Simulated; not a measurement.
Li2Se under changes of volume

One of the cells (18.045 Å³/atom); the others are scaled copies at fixed shape and fractional positions:

```
CELL_PARAMETERS angstrom
0.00000 3.00250 3.00250
3.00250 0.00000 3.00250
3.00250 3.00250 0.00000
ATOMIC_POSITIONS crystal
Se 0.00000 0.00000 0.00000
Li 0.75000 0.75000 0.75000
Li 0.25000 0.25000 0.25000
```

```yaml
Program: an electronic-structure code
Functional: LDA
Potentials_or_basis: all-electron LAPW, scalar-relativistic
Cutoff: 151 eV (chosen from the basis error)
Basis_error_allowed: 0.002 eV/atom
k_mesh: 8 × 8 × 8
Occupations: fermi-dirac, width 0.05 eV
Spin: no spin polarisation
```

```tsv
volume (Å³/atom)	energy over the lowest point (meV/atom)	pressure (GPa)	gap on the mesh (eV)
16.962	0.00	-0.6	2.76
17.323	?	?	?
17.684	5.98	-2.0	2.80
18.045	11.14	-2.6	2.81
18.406	17.57	-3.1	2.83
18.767	25.14	-3.6	2.84
19.128	33.72	-4.0	2.85
```

What does the run at 17.323 Å³/atom give?

Energy over the lowest point 2.20 meV/atom; pressure -1.3 GPa; gap on the mesh 2.78 eV.

Worked out: A Birch-Murnaghan fit of order 3 (a polynomial in V^(-2/3)) to the other rows has its minimum at 16.69 Å³/atom, just outside them, with B0 = V·E''(V) = 38 GPa and B' = 3.9. It gives 2.21 meV/atom at 17.323 Å³/atom, against the run's 2.20, and -dE/dV = -1.3 GPa, against -1.3. A straight line through the other rows of the gap, of slope 0.75 eV per unit of ln V, gives 2.78 eV, against the run's 2.78.

Energies are extrapolated to zero smearing.

A mesh can miss the band edges. Spin-orbit coupling on Se is left out.

Run times: 7 timed runs behind this (LDA single point; inputs of 3 atoms) took 2 to 2.2 s of wall time each (median 2.1 s), on 2 threads of Arm Neoverse V1. Launch command: `dft run input.yaml --threads 2 --pin off --max-ram 8192MiB --backend cpu --events-out ev --progress --plain --runs-dir out`. The hosts were shared, so the times are rough. The program was a development build.
